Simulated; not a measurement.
HgS (started from an entry of an open crystallographic database), relaxed with r2SCAN+rVV10. The symmetry is P3_221 (No. 154, trigonal); a = 4.161 Å, c = 9.533 Å in the conventional setting, 23.82 Å³ an atom. Hg is surrounded by 2 S at 2.39 Å; S is surrounded by 2 Hg at 2.39 Å.

The axes x, y and z are those of this cell:
```yaml
crystal:
  lattice:
    - [4.16105, 0.00000, 0.00000]
    - [-2.08052, 3.60357, 0.00000]
    - [0.00000, 0.00000, 9.53291]
  atoms:
    - { symbol: Hg, position: [0.72286, 0.00000, 0.66667] }
    - { symbol: Hg, position: [0.00000, 0.72286, 0.33333] }
    - { symbol: Hg, position: [0.27714, 0.27714, 0.00000] }
    - { symbol: S, position: [0.49246, 0.00000, 0.16667] }
    - { symbol: S, position: [0.00000, 0.49246, 0.83333] }
    - { symbol: S, position: [0.50754, 0.50754, 0.50000] }
```

Unstrained: The r2SCAN gap is indirect, 1.661 eV (k = (-0.083, 0, 3/8) to Γ), below the direct gap of 1.704 eV at Γ. HSE06 gives an indirect gap of 2.210 eV, from k = (-0.083, 0, 3/8) to Γ; the least direct gap is 2.263 eV at Γ. Meshes: r2SCAN 12×12×4, HSE06 6×6×2. Strains are changes of length per length. After each strain the atoms were relaxed again with r2SCAN+rVV10 within the symmetry that the strain leaves, so tilts or polar shifts that break it weren't tested; points keep the names that they have in the unstrained zone. No spin polarisation and no zero-point or thermal motion.

**Question.** Apply isotropic -0.81 % on every length. How far does the gap move, against the unstrained cell?

**Answer.** r2SCAN: the gap goes from 1.661 to 1.569 eV (-0.092 eV). HSE06: the gap goes from 2.210 to 2.100 eV (-0.110 eV).

**Question.** Apply isotropic +3.54 % on every length. How far does the gap move, against the unstrained cell?

**Answer.** r2SCAN: the gap goes from 1.661 to 2.001 eV (+0.340 eV); the edges go from (-0.083, 0, 3/8) → Γ to Γ–A (0.61) → Γ. HSE06: the gap goes from 2.210 to 2.625 eV (+0.415 eV); the edges go from (-0.083, 0, 3/8) → Γ to Γ–A (0.61) → Γ.

Spin-orbit coupling is left out; in compounds of Pb, Bi, Tl or Hg it can lower a gap by up to about 1 eV, split its edges or invert the bands.

Where an edge lies off the special points, it is a point of the mesh or the k point where a search put PBE's edge or least direct gap, reused for the other functionals, whose own edges may lie a little apart.

Coordinates of k points refer to the reciprocal vectors of the primitive cell of the runs.

The meshes of the hybrids are coarse, so their gaps aren't converged to the digits shown.

Wall-clock times with 6 atoms in the input: r2SCAN single point (3 runs), 32 to 38 s each; HSE06 single point (3 runs), 3.9 to 4.9 min each. They ran on 4 threads of Intel Xeon at 2.5 GHz (Skylake/Cascade Lake). Launch command: `dft run input.yaml --threads 4 --pin off --max-ram 4608MiB --backend cpu --events-out ev --progress --plain --runs-dir out`. This isn't a like-for-like benchmark. The hosts were shared, and the program was a development build.
